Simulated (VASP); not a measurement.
Wanted: an ASE script for a VASP 6.6.1 run.

* Task: single point
* Functional: PBEsol
* Potentials or basis: VASP PAW PBE potentials, release 64 (Pt, Ni)
* Cutoff: 500 eV
* k mesh: 10 × 10 × 8
* Occupations: gaussian, width 0.05 eV
* Spin: collinear spin, ferromagnetic start
* Starting moments: [0.0, 1.0] μB
* Further INCAR settings: ALGO = Normal; EDIFF = 1.00e-06

The structure of NiPt lies in NiPt.cif:

```cif
data_NiPt
_cell_length_a 2.70993979
_cell_length_b 2.70993979
_cell_length_c 3.57832000
_cell_angle_alpha 90.00000000
_cell_angle_beta 90.00000000
_cell_angle_gamma 90.00000000
_space_group_name_H-M_alt 'P4/mmm'
_space_group_name_Hall '-P 4 2'
_space_group_IT_number 123
loop_
_space_group_symop_operation_xyz
'x,y,z'
'-x,-y,-z'
'-y,x,z'
'y,-x,-z'
'-x,-y,z'
'x,y,-z'
'y,-x,z'
'-y,x,-z'
'x,-y,-z'
'-x,y,z'
'-y,-x,-z'
'y,x,z'
'-x,y,-z'
'x,-y,z'
'y,x,-z'
'-y,-x,z'
loop_
_atom_site_label
_atom_site_type_symbol
_atom_site_symmetry_multiplicity
_atom_site_Wyckoff_symbol
_atom_site_fract_x
_atom_site_fract_y
_atom_site_fract_z
_atom_site_occupancy
Pt1 Pt 1 a 0.0000000000 0.0000000000 0.0000000000 1
Ni1 Ni 1 d 0.5000000000 0.5000000000 0.5000000000 1
```

The cell comes from a database or a generator and needn't be the stable form of this composition.

One way to write it, as run:

run.py

```python
from ase.calculators.vasp import Vasp
from ase.dft.bandgap import bandgap
from ase.io import read

atoms = read('NiPt.cif', primitive_cell=True, subtrans_included=False)
atoms.set_initial_magnetic_moments([0.0, 1.0])
calc = Vasp(
    directory='calc',
    xc='pbesol',
    pp='PBE',
    setups='minimal',
    prec='Accurate',
    encut=500,
    ediff=1e-06,
    ismear=0,
    sigma=0.05,
    lreal=False,
    lasph=True,
    nelm=120,
    algo='Normal',
    isif=2,
    lwave=False,
    lcharg=False,
    ispin=2,
    lorbit=11,
    lmaxmix=4,
    kpts=[10, 10, 8],
    gamma=True,
)
atoms.calc = calc

print('energy (eV):', atoms.get_potential_energy())
print('free energy (eV):', atoms.get_potential_energy(force_consistent=True))
print('forces (eV/A):')
print(atoms.get_forces())
print('stress (eV/A^3, Voigt):', atoms.get_stress())
print('Fermi level (eV):', calc.get_fermi_level())
print('moment (muB):', atoms.get_magnetic_moment())
print('site moments (muB):', atoms.get_magnetic_moments())
gap, top, bottom = bandgap(calc)
print('band gap (eV):', gap, 'from (spin, k, band)', top, 'to', bottom)
```

Potentials or basis: VASP PAW PBE potentials, release 64 (Pt, Ni).

Run with:

```console
$ python run.py
```

Results of the run:

- Pressure: -5.5 GPa
- Band gap on the k mesh: none (metal or under the smearing width)
- Net moment: 1.11 μB per cell
- Site moments: Pt +0.37; Ni +0.74 μB
- Valence electrons inside the program's atomic spheres: Pt 9.37; Ni 9.22

Caveat: the PAW data sets were made with another functional, which shifts forces and pressure a little.

Run time: 38 s on 1 thread of AMD EPYC 9R45 96-Core Processor (Zen 5), with other jobs on the host, peak memory 0.16 GiB.
